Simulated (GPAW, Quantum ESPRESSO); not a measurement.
Given: the input of a run of GPAW 26.7.0 (ASE script) on YSb. Atoms were shifted at random by some hundredths of an Å from the given cell, which wasn't relaxed again for these runs. 

File run.py:

```python
from ase import Atoms
from ase.dft.bandgap import bandgap
from ase.io import write
from ase.units import GPa
from gpaw import GPAW, PW, setup_paths

setup_paths.insert(0, '.')

atoms = Atoms(['Sb', 'Y'],
              cell=[[0.0, 3.095, 3.095],
                    [3.095, 0.0, 3.095],
                    [3.095, 3.095, 0.0]],
              scaled_positions=[[-0.005443, 0.000941, -0.004811],
                                [0.50423, 0.499073, 0.505582]],
              pbc=True)

calc = GPAW(mode=PW(600),
            xc='PBEsol',
            kpts={'size': (8, 8, 8), 'gamma': True},
            occupations={'name': 'fermi-dirac', 'width': 0.05},
            nbands=24,
            convergence={'density': 1e-05, 'energy': 1e-05},
            maxiter=150,
            txt='gpaw.txt')
atoms.calc = calc
energy = atoms.get_potential_energy()
forces = atoms.get_forces()
stress = atoms.get_stress()
calc.write('gs.gpw')
write('result.traj', atoms)
print(f'Energy: {energy:.6f} eV')
print('Forces (eV/A):')
print(forces.round(4))
print('Stress (GPa):', (stress / GPa).round(3))
print('Fermi level:', round(calc.get_fermi_level(), 4), 'eV')
print(f'Gap: {bandgap(calc)[0]:.4f} eV, direct: {bandgap(calc, direct=True)[0]:.4f} eV')
```

Potentials or basis: PAW data sets generated in the run's folder for this functional, pw.

Command:

```console
$ gpaw-setup -f PBEsol Sb Y
$ OMP_NUM_THREADS=1 python run.py
```

Question: What does the same run look like in Quantum ESPRESSO 7.5? Potentials or basis there: GBRV 1.5 PBEsol, cutoff 612 eV.

Answer: As run (cutoffs and basis follow the program's own potentials, and thresholds, step limits or extra output files can differ):

Contents of pw.in:

```
&CONTROL
  calculation = 'scf'
  prefix = 'pwscf'
  outdir = './tmp'
  pseudo_dir = './pseudo'
  tprnfor = .true.
  tstress = .true.
  disk_io = 'nowf'
/
&SYSTEM
  ibrav = 0
  nat = 2
  ntyp = 2
  ecutwfc = 45
  ecutrho = 360
  nbnd = 20
  occupations = 'smearing'
  smearing = 'fd'
  degauss = 0.00367493
/
&ELECTRONS
  conv_thr = 4d-10
  electron_maxstep = 120
  mixing_beta = 0.5
/
ATOMIC_SPECIES
Sb   121.7600 sb_pbesol_v1.4.uspp.F.UPF
Y     88.9058 y_pbesol_v1.4.uspp.F.UPF
CELL_PARAMETERS angstrom
   0.0000000000    3.0950000000    3.0950000000
   3.0950000000    0.0000000000    3.0950000000
   3.0950000000    3.0950000000    0.0000000000
ATOMIC_POSITIONS crystal
Sb    -0.0054430000    0.0009410000   -0.0048110000
Y      0.5042300000    0.4990730000    0.5055820000
K_POINTS automatic
8 8 8 0 0 0
```

Potentials or basis: GBRV 1.5 PBEsol.

Launch:

```console
$ OMP_NUM_THREADS=1 mpirun -n 2 pw.x -nk 2 -in pw.in > pw.out
```

Both were run:

|  | GPAW | Quantum ESPRESSO |
| --- | --- | --- |
| Pressure | -2.2 GPa | -2.2 GPa |
| Largest force | 0.335 eV/Å | 0.338 eV/Å |
| Energy over the undisturbed cell | 6.0 meV/atom | 6.1 meV/atom |

Pressure is positive in compression.

Wall times with 2 atoms in the input: PBEsol single point in Quantum ESPRESSO, 95 s on 2 MPI ranks of Arm Neoverse V1. The hosts were shared, so the times are rough.
